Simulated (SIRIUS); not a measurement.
# MgTe under changes of volume

One of the cells (32.423 Å³/atom); the others are scaled copies at fixed shape and fractional positions:

```
Te Mg
1.0
     4.52000    0.00000    0.00000
    -2.26000    3.91443    0.00000
     0.00000    0.00000    7.33000
Te Mg
2 2
Direct
  0.66667 0.33333 0.88500
  0.33333 0.66667 0.38500
  0.66667 0.33333 0.50000
  0.33333 0.66667 0.00000
```

| Item | Value |
| --- | --- |
| Program | SIRIUS 7.12.0 |
| Functional | PBEsol |
| Potentials or basis | all-electron FP-LAPW |
| Cutoff | 158 eV |
| Basis | apw+lo standard |
| k mesh | 7 × 7 × 4 |
| Occupations | fermi-dirac, width 0.05 eV |
| Spin | no spin polarisation |

```csv
volume (Å³/atom),energy over the lowest point (meV/atom),gap on the mesh (eV)
30.477,33.31,2.72
31.126,19.32,2.62
31.774,9.37,2.53
32.423,?,?
33.071,0.00,2.35
33.720,0.07,2.26
34.368,2.76,2.18
```

Question: What does the run at 32.423 Å³/atom give?

Answer: Energy over the lowest point 3.09 meV/atom; gap on the mesh 2.43 eV.

Worked out: A Birch-Murnaghan fit of order 3 (a polynomial in V^(-2/3)) to the other rows has its minimum at 33.39 Å³/atom with B0 = V·E''(V) = 36 GPa and B' = 3.9 at fixed shape and positions, which overstates the stiffness. It gives 3.04 meV/atom at 32.423 Å³/atom, against the run's 3.09. A straight line through the other rows of the gap, of slope -4.5 eV per unit of ln V (its deformation potential), gives 2.44 eV, against the run's 2.43.

Energies are extrapolated to zero smearing.

Caveats: spin-orbit coupling is left out, which moves the levels of the heavy elements; an odd mesh through Γ misses points on the zone boundary, where band edges often lie (some runs).

Run times: 7 timed runs behind this (PBEsol equation of state; inputs of 4 atoms) needed 3 to 3.5 min of wall time each (median 3.3 min), on one thread of Arm Neoverse V2. The hosts were shared with other jobs, which can slow a run.
